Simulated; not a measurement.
## CrAgO2: the effect of functional

The system is CrAgO2.

```
CELL_PARAMETERS angstrom
1.46203 0.84410 6.04405
-1.46203 0.84410 6.04405
0.00000 -1.68821 6.04405
ATOMIC_POSITIONS crystal
Ag 0.00000 0.00000 0.00000
Cr 0.50000 0.50000 0.50000
O 0.88810 0.88810 0.88810
O 0.11190 0.11190 0.11190
```

The cell isn't the ideal one: volume scaled by 0.94.

Alike in all runs:

* Program: an electronic-structure code
* Task: single point
* Potentials or basis: built-in PAW
* k mesh: 10 × 10 × 10
* Occupations: fermi-dirac, width 0.05 eV
* Spin: collinear spin, ferromagnetic start
* Starting moments: [0.0, 3.0, 0.0, 0.0] μB

```tsv
functional	cutoff	gap on the mesh (eV)	pressure (GPa)	largest force (eV/Å)
LDA	420 eV (not typed: the program's choice for these potentials)	0.33	1.4	0.53
PBEsol	420 eV (not typed: the program's choice for these potentials)	0.50	8.4	0.42
r2SCAN	500 eV (not typed: the program's choice for these potentials)	?	?	?
```

Problem. What does the run with functional r2SCAN give?

Solution. gap on the mesh 1.44 eV; pressure 13.0 GPa; largest force 0.31 eV/Å.

Caveats: a cell with one magnetic atom can't hold antiferromagnetic order, which such compounds often take; the PAW data sets come from PBE, with cores solved anew for the run's functional, which leaves a small shift of forces and pressure; the magnetic or orbital state may not be the lowest (some runs).

A k mesh can miss the band edges.

Wall-clock times with 4 atoms in the input: LDA single point, 9.2 s; PBEsol single point, 11 s; r2SCAN single point, 18 s. They ran on 2 threads of AMD EPYC 7R43 (Zen 3). Launch command: `dft run input.yaml --threads 2 --pin off --max-ram 5632MiB --backend cpu --events-out ev --progress --plain --runs-dir out`. The times give a sense of scale, and aren't a controlled comparison. The hosts were shared, so the times are rough. The program was a development build.
